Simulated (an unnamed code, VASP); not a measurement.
# LiF (Griceite) in two plane-wave programs

Wanted: the spread between two codes on one cell, functional and k mesh. The cell is taken from a series of VASP runs on this material, whose earlier steps may have relaxed, scaled or displaced it; both programs get it as it stands.

Method: plane waves, with VASP 6.6.1 beside it; band structure at PBE with D3(BJ) and single point at PBE with D3(BJ), in the unnamed code.

### Step 1. The starting structure

Symmetry: Fm-3m, No. 225, cubic system. Conventional cell: a = 3.984 Å, b = 3.984 Å, c = 3.984 Å, α = 90.00°, β = 90.00°, γ = 90.00°. Nearest to Li lie 6 F at 1.99 Å. F has 6 Li at 1.99 Å nearest. Farther neighbours and most contacts between anions are not listed.

### Step 2. VASP: band structure, PBE with D3(BJ)

Levels along a path test the potential and the projectors away from the mesh points.

Lines of VASP's logs that name or quote its potential files are left out.

Contents of INCAR:

```
SYSTEM = LiF
PREC = Accurate
ENCUT = 650
EDIFF = 1E-06
NELM = 100
ISMEAR = 0
SIGMA = 0.05
LREAL = .FALSE.
ALGO = Normal
GGA = PE
IVDW = 12
NBANDS = 17
LORBIT = 11
LWAVE = .FALSE.
LCHARG = .FALSE.
KPAR = 2
```

Contents of POSCAR:

```
LiF
1.0
    0.0000000000      1.9919231069      1.9919231069
    1.9919231069      0.0000000000      1.9919231069
    1.9919231069      1.9919231069      0.0000000000
Li F
1 1
Direct
    0.0000000000      0.0000000000      0.0000000000
    0.5000000000      0.5000000000      0.5000000000
```

Contents of KPOINTS:

```
Automatic mesh
0
Gamma
10 10 10
0 0 0
```

Contents of KPOINTS_OPT:

```
Line mode
16
Line-mode
Reciprocal
  0.00000000   0.00000000   0.00000000 GAMMA
  0.50000000   0.00000000   0.50000000 X

  0.50000000   0.00000000   0.50000000 X
  0.50000000   0.25000000   0.75000000 W

  0.50000000   0.25000000   0.75000000 W
  0.37500000   0.37500000   0.75000000 K

  0.37500000   0.37500000   0.75000000 K
  0.00000000   0.00000000   0.00000000 GAMMA

  0.00000000   0.00000000   0.00000000 GAMMA
  0.50000000   0.50000000   0.50000000 L

  0.50000000   0.50000000   0.50000000 L
  0.62500000   0.25000000   0.62500000 U

  0.62500000   0.25000000   0.62500000 U
  0.50000000   0.25000000   0.75000000 W

  0.50000000   0.25000000   0.75000000 W
  0.50000000   0.50000000   0.50000000 L

  0.50000000   0.50000000   0.50000000 L
  0.37500000   0.37500000   0.75000000 K

  0.62500000   0.25000000   0.62500000 U
  0.50000000   0.00000000   0.50000000 X
```

PAW data sets: Li_sv and F (PBE family, release 64).

Started as:

```sh
$ mpirun -np 2 vasp_std
```

Numbers of over 12 decimals in the logs are rounded to 6 here.

Log:

```text
[banner, memory and clock lines left out]
running    2 mpi-ranks, on    1 nodes
 distrk:  each k-point on    1 cores,    2 groups
 distr:  one band on    1 cores,    1 groups

 POSCAR found type information on POSCAR LiF
 POSCAR found :  2 types and       2 ions
 LDA part: xc-table for (Slater+PW92), standard interpolation
 POSCAR, INCAR and KPOINTS ok, starting setup
 FFT: planning ... GRIDC
 FFT: planning ... GRID_SOFT
 FFT: planning ... GRID
 WAVECAR not read
 entering main loop
       N       E                     dE             d eps       ncg     rms          rms(c)
DAV:   1     0.441831455222E+02    0.44183E+02   -0.56967E+03  1606   0.699E+02
DAV:   2    -0.880755093728E+01   -0.52991E+02   -0.51583E+02  2160   0.181E+02
DAV:   3    -0.101320992162E+02   -0.13245E+01   -0.13213E+01  1839   0.246E+01
DAV:   4    -0.101386729388E+02   -0.65737E-02   -0.65733E-02  1973   0.184E+00
DAV:   5    -0.101386979012E+02   -0.24962E-04   -0.24962E-04  1870   0.102E-01    0.453E+00
DAV:   6    -0.962052241743E+01    0.51818E+00   -0.20256E+00  1882   0.693E+00    0.138E+00
DAV:   7    -0.962447309279E+01   -0.39507E-02   -0.19212E-02  2165   0.966E-01    0.865E-01
DAV:   8    -0.963061272240E+01   -0.61396E-02   -0.13362E-02  2078   0.939E-01    0.119E-01
DAV:   9    -0.963059349964E+01    0.19223E-04   -0.88301E-04  1954   0.218E-01    0.456E-02
DAV:  10    -0.963067523652E+01   -0.81737E-04   -0.12832E-04  1908   0.714E-02    0.214E-02
DAV:  11    -0.963067808374E+01   -0.28472E-05   -0.91567E-06  1954   0.216E-02    0.350E-03
DAV:  12    -0.963067915511E+01   -0.10714E-05   -0.58120E-07  1943   0.543E-03    0.801E-04
DAV:  13    -0.963067909078E+01    0.64335E-07   -0.78909E-08   929   0.170E-03
   1 F= -.99998202E+01 E0= -.99998202E+01  d E =-.114573E-37
 Start KPOINTS_OPT (optional k-point list driver)
k-point batch [1-47\160]
       N       E                     dE             ncg
DAV:   1    -0.401871002656E+04   -0.26824E+05     1622
DAV:   2    -0.639631598303E+04   -0.23776E+04     2143
DAV:   3    -0.645116130032E+04   -0.54845E+02     1888
DAV:   4    -0.645140497319E+04   -0.24367E+00     1991
DAV:   5    -0.645140632718E+04   -0.13540E-02     1894
DAV:   6    -0.645140633939E+04   -0.12213E-04     1975
DAV:   7    -0.645140633956E+04   -0.17329E-06     1807
[...]
k-point batch [142-160\160]
       N       E                     dE             ncg
DAV:   1     0.138183910128E+05   -0.12546E+05      646
DAV:   2     0.129200671217E+05   -0.89832E+03      860
DAV:   3     0.128989999209E+05   -0.21067E+02      843
DAV:   4     0.128989403970E+05   -0.59524E-01      816
DAV:   5     0.128989401834E+05   -0.21362E-03      848
DAV:   6     0.128989401824E+05   -0.10571E-05      801
DAV:   7     0.128989401824E+05   -0.61300E-08      855
```

OUTCAR, selected parts (step 2):

```text
ion  position               nearest neighbor table
   1  0.000  0.000  0.000-   2 1.99   2 1.99   2 1.99   2 1.99   2 1.99   2 1.99
   2  0.500  0.500  0.500-   1 1.99   1 1.99   1 1.99   1 1.99   1 1.99   1 1.99

  LATTYP: Found a face centered cubic cell.
 ALAT       =     3.9838462138

 Subroutine GETGRP returns: Found 48 space group operations
 (whereof 48 operations were pure point group operations)

The static configuration has the point symmetry O_h .

 Found     47 irreducible k-points:

   k-points           NKPTS =     47   k-points in BZ     NKDIM =     47   number of bands    NBANDS=     17

   dimension x,y,z NGX =    24 NGY =   24 NGZ =   24
   dimension x,y,z NGXF=    48 NGYF=   48 NGZF=   48

   ENCUT  =  650.0 eV  47.77 Ry    6.91 a.u.   5.86  5.86  5.86*2*pi/ulx,y,z

   NELECT =      10.0000    total number of electrons

 k-points in reciprocal lattice and weights: Automatic mesh
   0.00000000  0.00000000  0.00000000       0.001
   0.10000000  0.00000000  0.00000000       0.008
   0.20000000  0.00000000  0.00000000       0.008
   0.30000000  0.00000000  0.00000000       0.008
   0.40000000  0.00000000  0.00000000       0.008
   0.50000000  0.00000000  0.00000000       0.004
   0.10000000  0.10000000  0.00000000       0.006
   0.20000000  0.10000000  0.00000000       0.024
   0.30000000  0.10000000  0.00000000       0.024
[...]
-0.30000000  0.40000000  0.20000000       0.024
  -0.30000000  0.50000000  0.20000000       0.012

 average (electrostatic) potential at core
       1 -60.6784       2 -76.5995

 E-fermi :  -0.3775

 k-point     1 :       0.0000    0.0000    0.0000
  band No.  band energies     occupation
      1     -41.6614      2.00000
      2     -20.8871      2.00000
      3      -0.8215      2.00000
      4      -0.8215      2.00000
      5      -0.8215      2.00000
      6       8.5637      0.00000
      7      23.5900      0.00000
      8      23.5900      0.00000
      9      23.5900      0.00000
     10      23.8364      0.00000
    ...

 k-point     2 :       0.1000    0.0000    0.0000
  band No.  band energies     occupation
      1     -41.6548      2.00000
      2     -20.8460      2.00000
      3      -1.1191      2.00000
      4      -0.8453      2.00000
      5      -0.8453      2.00000
      6       8.8563      0.00000
      7      20.7825      0.00000
      8      22.2680      0.00000
      9      22.2680      0.00000
     10      24.9293      0.00000
    ...

 k-point     3 :       0.2000    0.0000    0.0000
  band No.  band energies     occupation
      1     -41.6379      2.00000
      2     -20.7361      2.00000
      3      -1.8351      2.00000
      4      -0.9071      2.00000
      5      -0.9071      2.00000
      6       9.4957      0.00000
      7      18.2870      0.00000
      8      20.7350      0.00000
      9      20.7350      0.00000
     10      26.0265      0.00000
    ...

 Edisp (eV)   -0.36914

  Total      -0.00561    -0.00561    -0.00561     0.00000     0.00000     0.00000
  in kB      -0.56842    -0.56842    -0.56842     0.00000     0.00000     0.00000
  external pressure =       -0.57 kB  Pullay stress =        0.00 kB

  energy-cutoff  :      650.00
  volume of cell :       15.81
      direct lattice vectors                 reciprocal lattice vectors
     0.000000000  1.991923107  1.991923107    -0.251013705  0.251013705  0.251013705
     1.991923107  0.000000000  1.991923107     0.251013705 -0.251013705  0.251013705
     1.991923107  1.991923107  0.000000000     0.251013705  0.251013705 -0.251013705

 POSITION                                       TOTAL-FORCE (eV/Angst)
 -----------------------------------------------------------------------------------
      0.00000      0.00000      0.00000        -0.000000     -0.000000      0.000000
      1.99192      1.99192      1.99192         0.000000      0.000000     -0.000000
 -----------------------------------------------------------------------------------
    total drift:                               -0.000000     -0.000000      0.000000

  FREE ENERGIE OF THE ION-ELECTRON SYSTEM (eV)
  ---------------------------------------------------
  free  energy   TOTEN  =        -9.9998202493 eV

  energy  without entropy=       -9.9998202493  energy(sigma->0) =       -9.99982025

 total charge
# of ion       s       p       d       tot
------------------------------------------
    1        2.019   0.051   0.000   2.070
    2        1.725   4.422   0.000   6.146
--------------------------------------------------
tot          3.744   4.473   0.000   8.216

[... 3 further parts left out ...]
```

The run ends at a pressure of -0.06 GPa.

### Step 3. The unnamed code: band structure, PBE with D3(BJ)

The unnamed code runs on its default PAW (the set named soft_2) files.

The same cell, functional, mesh and smearing now go to the unnamed code, which takes its cutoff from its data sets.

Contents of input.yaml:

```yaml
crystal:
  lattice:
    - [0.0, 1.9919231069, 1.9919231069]
    - [1.9919231069, 0.0, 1.9919231069]
    - [1.9919231069, 1.9919231069, 0.0]
  atoms:
    - { symbol: Li, position: [0.0, 0.0, 0.0] }
    - { symbol: F, position: [0.5, 0.5, 0.5] }
hamiltonian:
  xc: pbe
  pseudopotentials: { kind: paw }
  dispersion: d3bj
kpoints:
  mp_grid: { grid: [10, 10, 10] }
  band_path:
    path:
      - [0.0, 0.0, 0.0]
      - [0.16667, 0.0, 0.16667]
      - [0.33333, 0.0, 0.33333]
      - [0.5, 0.0, 0.5]
      - [0.5, 0.08333, 0.58333]
      - [0.5, 0.18333, 0.68333]
      - [0.5, 0.25, 0.75]
      - [0.45, 0.3, 0.75]
      - [0.40833, 0.34167, 0.75]
      - [0.35, 0.35, 0.7]
      - [0.225, 0.225, 0.45]
      - [0.075, 0.075, 0.15]
      - [0.05, 0.05, 0.1]
      - [0.03333, 0.03333, 0.03333]
      - [0.23333, 0.23333, 0.23333]
      - [0.4, 0.4, 0.4]
      - [0.51667, 0.46667, 0.51667]
      - [0.55833, 0.38333, 0.55833]
      - [0.60833, 0.28333, 0.60833]
      - [0.60833, 0.25, 0.64167]
      - [0.55833, 0.25, 0.69167]
      - [0.51667, 0.25, 0.73333]
      - [0.5, 0.3, 0.7]
      - [0.5, 0.38333, 0.61667]
      - [0.5, 0.48333, 0.51667]
      - [0.475, 0.475, 0.55]
      - [0.425, 0.425, 0.65]
      - [0.38333, 0.38333, 0.73333]
      - [0.59167, 0.18333, 0.59167]
      - [0.55, 0.1, 0.55]
      - [0.5, 0.0, 0.5]
    npoints: 1
scf:
  occupations: { method: gaussian, width: 0.05 }
  n_extra_bands: 7
output:
  forces: true
  stress: true
  eigenvalues: true
```

Started as:

```sh
$ dft run input.yaml --threads 2 --pin off --max-ram 4608MiB --backend cpu --events-out ev --progress --plain --runs-dir out
```

Log:

```text
scf.n_extra_bands = 7 over 5 filled bands (N_el = 10.0): the run solves 12 bands
Engine: dft, aarch64-unknown-linux-gnu
Pseudopotentials: kind: paw
Pseudopotential: Li, paw, valence charge 3, recommended cutoff 420 eV (normal), Li.paw
Pseudopotential: F, paw, valence charge 7, recommended cutoff 420 eV (normal), F.paw
Functional definition: PBE
  parameter kappa = 0.804
  parameter beta = 0.066725
  exchange = pbe_x(kappa = kappa, mu = beta*pi^2/3)
  correlation = pbe_c(beta = beta)
Crystal: 2 atoms, lattice volume = 15.807 Å³
Basis set: ecut = 420 eV, 331 PW (Γ), exchange–correlation on 40×40×40 points (8 copies of the dense FFT grid, shifted against one another)
Bands: 12, of which v1, the nominal top of the filled ones, is band 5 counted from 1 (4 counted from 0)
Symmetry: 48 space group operations
Space group: Fm-3m (ITA 225), of the structure as read, at distance tolerance 2.5e-5 Å
k-points: 47 of 1000
Non-local potential: Li, projectors of the file, l = 0: 3, l = 1: 2, l = 2: 1
Non-local potential: F, projectors of the file, l = 0: 2, l = 1: 2, l = 2: 1
PAW form: soft (Blöchl's): semilocal exchange-correlation on the pseudo side does not see the compensation charge
PAW one-centre angular grid: Li, 110 points (default); XC on 64 Gauss nodes
PAW one-centre angular grid: F, 110 points (default); XC on 64 Gauss nodes
Initial density: superposition of atomic densities (neutral atoms: chi_scale 0, normalization atom), corrected by the library's trained network
Initial wavefunctions: pseudopotential atomic-orbital guess
Functional: x = pbe(κ = 0.804, μ = 0.219515), c = pbe(β = 0.066725)
SCF iter   1: F=—  HF=-1016.525417 eV  |F-HF|=—  |Δ(HF+E_count)|=         —  Δρ=7.18e-4  dr2=2.85e-5  ethr=1.77e-3  ⟨swp⟩=5.4  Hψ=3117  notcnv=0  defer=31
preconditioner: auto → none  [insulator: Δε(μ)=9.376 eV  Ē_g=28.499 eV  σ=0.050 eV  W_gap=1.00  n_scr=0 (ndim 8)  ℏωp=26.4 eV  f_vac=0.000  D(μ)=0.00/eV (n_scr^D=0)  ε∞_Penn≈1.9]
SCF iter   2: F=—  HF=-1016.525426 eV  |F-HF|=—  |Δ(HF+E_count)|=   9.57e-6  Δρ=1.18e-3  dr2=1.36e-4  ethr=2.85e-7  ⟨swp⟩=2.1  Hψ=1112  notcnv=0  defer=66
SCF iter   3: F=—  HF=-1016.525408 eV  |F-HF|=—  |Δ(HF+E_count)|=   1.80e-5  Δρ=6.38e-4  dr2=3.97e-5  ethr=2.85e-7  ⟨swp⟩=2.3  Hψ=592  notcnv=0  defer=66
SCF iter   4: F=—  HF=-1016.525409 eV  |F-HF|=—  |Δ(HF+E_count)|=   4.60e-7  Δρ=1.64e-4  dr2=5.52e-7  ethr=2.85e-7  ⟨swp⟩=2.3  Hψ=591  notcnv=0  defer=66
SCF iter   5: F=—  HF=-1016.525434 eV  |F-HF|=—  |Δ(HF+E_count)|=   2.50e-5  Δρ=4.19e-4  dr2=1.83e-5  ethr=5.52e-9  ⟨swp⟩=2.0  Hψ=680  notcnv=0  defer=66
SCF iter   6: F=—  HF=-1016.525429 eV  |F-HF|=—  |Δ(HF+E_count)|=   4.50e-6  Δρ=2.00e-4  dr2=4.18e-6  ethr=5.52e-9  ⟨swp⟩=2.0  Hψ=633  notcnv=0  defer=66
SCF iter   7: F=—  HF=-1016.525428 eV  |F-HF|=—  |Δ(HF+E_count)|=   1.06e-6  Δρ=8.74e-5  dr2=8.01e-7  ethr=5.52e-9  ⟨swp⟩=2.0  Hψ=629  notcnv=0  defer=66
SCF iter   8: F=-1016.525428 eV  HF=-1016.525428 eV  |F-HF|=1.00e-8  |Δ(HF+E_count)|=   2.49e-7  Δρ=1.05e-5  dr2=1.16e-8  ethr=1.00e-9  ⟨swp⟩=5.3  Hψ=2397  notcnv=0
SCF 1 converged in 8 iterations: F = -1016.525428 eV  dr2 = 1.16e-8
  greatest PAW one-centre occupation: 1.000 electrons in one spin orbital (limit 2), on the Li atom at site 0 (counted from 0), in its partial waves of l = 0
NSCF: frozen V_eff on 31 k-points
SCF converged after 8 iterations
Free energy (F): -1016.525428 eV
Harris-Foulkes:  -1016.525428 eV  (|F-HF|=1.00e-8)
Internal energy: -1016.525428 eV  (E = F + TS)
E sigma→0 (E₀):  -1016.525428 eV
Fermi energy:    5.965121 eV
--- Per-component energies (eV) ---
  E_band       = -115.251987
  E_kinetic    = 231.077374
  E_local      = -631.432799  (includes V_loc(G=0)·N_el)
  E_nonlocal   = 40.451250
  E_hartree    = 220.880419
  E_xc         = -91.946771
  E_vxc        = -117.960172  (∫ρ·V_xc dr)
  E_paw        = -221.883380  (= ΣΔE_a)
  E_vpaw       = -79.147710  (= ΣTr[D̂ρ^β])
  E_aug_tail   = 0.002165  (compensation charges beyond the density's cutoff)
  E_ewald      = -563.304469
  E_disp       = -0.369217  (pairwise vdW)
  E_smearing   = -0.000000  (= −TS)
  E_closure    = -0.000000  (closes the sum)
  Σ components = -1016.525428   (vs F -1016.525428, Δ=0.00e0)
--- Forces (eV/Å), atoms counted from 1 ---
  atom   1  Li    -0.00000000     0.00000000     0.00000000
  atom   2  F      0.00000000    -0.00000000     0.00000000
  max |Σ_I F_I| component: 3.44e-29 eV/Å
--- Stress (GPa, compression-positive) ---
        0.939817       0.000000       0.000000
        0.000000       0.939817       0.000000
        0.000000      -0.000000       0.939817
  P = ⅓ Tr σ = 0.9398 GPa (9.398 kbar)
--- Band table (eV; the first three rows and the last of 47) ---
  k-point 0: bands = [... 1 lower, -18.7891, 1.2704, 1.2704, 1.2704, 10.6596, 25.6653, 25.6653, 25.6653, ... 3 higher]
  k-point 1: bands = [... 1 lower, -18.7485, 0.9731, 1.2468, 1.2468, 10.9517, 22.8829, 24.3574, 24.3574, ... 3 higher]
  k-point 2: bands = [... 1 lower, -18.6395, 0.2578, 1.1855, 1.1855, 11.5945, 20.3909, 22.8285, 22.8285, ... 3 higher]
  k-point 46: bands = [... 1 lower, -18.0711, -1.2172, -0.5743, 0.4230, 16.4986, 16.7870, 19.0504, 21.0514, ... 3 higher]
```

It took 1.1 s on 2 threads of Arm Neoverse N1, shared host; peak memory 0.23 GiB; 1.8 s of CPU time.

### Step 4. Differences

Known differences besides the potentials themselves: the cutoff is 420 eV in the unnamed code and 650 eV in VASP; VASP leaves aspherical gradient terms in its spheres out (LASPH is not set), the unnamed code keeps them. Total energies have different zeros and are not compared.

The two programs side by side:

```
                                        quantity  unnamed  VASP  difference
                                  pressure (GPa)    0.94  -0.06       +1.00
pressure without the unnamed code's Pulay correction (GPa)    0.22  -0.06       +0.28
                   gap over the path points (eV)   9.388  9.384      +0.004
```

Levels at points of the path, from each program's valence-band top (eV; 3 filled, then empty):

```
k (reciprocal lattice)                        unnamed                           VASP
     0.000 0.000 0.000      0.00 0.00 0.00 9.39 24.39      0.00 0.00 0.00 9.38 24.41
     0.167 0.000 0.167  -0.72 -0.27 -0.27 10.50 20.76  -0.72 -0.27 -0.27 10.49 20.74
     0.333 0.000 0.333  -2.29 -0.79 -0.79 13.16 17.69  -2.30 -0.80 -0.80 13.16 17.67
     0.500 0.000 0.500  -3.14 -1.05 -1.05 15.14 16.65  -3.15 -1.05 -1.05 15.12 16.63
     0.500 0.083 0.583  -3.02 -1.21 -0.99 15.14 16.25  -3.03 -1.21 -0.99 15.13 16.23
     0.500 0.183 0.683  -2.59 -1.74 -0.86 15.20 15.59  -2.59 -1.74 -0.87 15.19 15.58
     0.500 0.250 0.750  -2.17 -2.17 -0.83 15.34 15.34  -2.18 -2.18 -0.83 15.32 15.32
     0.450 0.300 0.750  -2.45 -1.86 -0.81 15.14 15.24  -2.46 -1.86 -0.81 15.13 15.23
     0.408 0.342 0.750  -2.58 -1.68 -0.78 14.83 15.21  -2.59 -1.68 -0.78 14.81 15.20
     0.350 0.350 0.700  -2.40 -1.78 -0.67 14.21 15.27  -2.41 -1.78 -0.67 14.19 15.26
```

Among the levels compared at these points, filled levels agree within 7 meV and empty ones within 23 meV. The unnamed code's pressure holds a Pulay correction of 0.72 GPa; VASP's holds none.

### Step 5. Further runs

Further runs change the set-up of one program: the unnamed code's method, potentials or start, or VASP's data sets, cutoff or form of LDA. The table gives the unnamed code less VASP for each quantity, since a change that brings one quantity closer may part another.

```
                              run  pressure (GPa)  gap over the path points (eV)
                         as above            1.00                         0.0037
The unnamed code's all-electron LAPW method            0.87                         -0.018
```

The further unnamed-code run took 5.5 s on 2 threads of Arm Neoverse N1, shared host.

(Continued in part 2 of 2.)

[Lines on the potential files, build, host, timing and source positions are cut from VASP's logs without a mark.]

[Logs are printed without paths, hosts, clocks, repeated set-up lines and the standing remarks that a program may print on its own settings, such as how far it seeks lower states.]

[Hosts, paths, dates, database ids (printed as entryN), source tags and the programs' standing remarks are cut or masked in the printed files.]
